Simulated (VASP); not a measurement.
Write the native input for VASP 6.6.1 that does the following.

* Task: relaxation of cell and atoms
* Functional: BLYP
* Potentials or basis: VASP PAW PBE potentials, release 64 (Eu, S)
* Cutoff: 600 eV
* k mesh: 8 × 8 × 8
* Occupations: fermi-dirac, width 0.05 eV
* Spin: collinear spin, ferromagnetic start
* Starting moments: [7.0, 0.0] μB
* Further INCAR settings: ALGO = Normal; EDIFF = 1e-06; IBRION = 2; EDIFFG = -0.02; NSW = 60; ISIF = 3

The structure of EuS lies in POSCAR:

```
EuS
1.0
    0.0000000000      2.9785000000      2.9785000000
    2.9785000000      0.0000000000      2.9785000000
    2.9785000000      2.9785000000      0.0000000000
Eu S
1 1
Direct
    0.0000000000      0.0000000000      0.0000000000
    0.5000000000      0.5000000000      0.5000000000
```

The input as run:

INCAR

```
SYSTEM = EuS
PREC = Accurate
ENCUT = 600
EDIFF = 1E-6
ISMEAR = -1
SIGMA = 0.05
LREAL = .False.
LASPH = .True.
NELM = 100
ALGO = Normal
ISIF = 3
LWAVE = .False.
LCHARG = .False.
ISPIN = 2
MAGMOM = 7 0
LORBIT = 11
LMAXMIX = 6
GGA = B5
ALDAX = 1.0
AGGAX = 1.0
AGGAC = 1.0
ALDAC = 0.0
IBRION = 2
NSW = 60
EDIFFG = -0.02
```

KPOINTS

```
Automatic mesh
0
Gamma
  8 8 8
  0 0 0
```

Potentials or basis: VASP PAW PBE potentials, release 64 (Eu, S).

Run with:

```bash
$ cat potpaw_PBE.64/Eu/POTCAR potpaw_PBE.64/S/POTCAR > POTCAR
$ mpirun -np 1 vasp_std > vasp.out
```

Results of the run:

- Relaxed volume: 26.77 Å³/atom
- Relaxed cell: a = 4.230 Å, b = 4.230 Å, c = 4.230 Å, α = 60.00°, β = 60.00°, γ = 60.00°
- Space group after relaxing (to 0.05 Å): Fm-3m (No. 225)
- Energy gained by relaxing: 0.6 meV/atom
- Ionic steps: 2
- Pressure after relaxing: 0.0 GPa
- Band gap on the k mesh: none (metal or under the smearing width)
- Net moment: 6.98 μB per cell
- Site moments: Eu +6.62; S -0.05 μB
- Valence electrons inside the program's atomic spheres: Eu 14.75; S 3.78

Caveat: the PAW data sets were made with another functional, which shifts forces and pressure a little; spin-orbit coupling is left out, which moves the levels of the heavy elements; a cell with one magnetic atom can't hold antiferromagnetic order, which such compounds often take; without U or exact exchange the f levels are misplaced, which can close gaps and shift moments and volumes.

Wall time 2.6 min on 1 thread of AMD EPYC 9R45 (Zen 5), with other jobs on the host, peak memory 0.26 GiB.
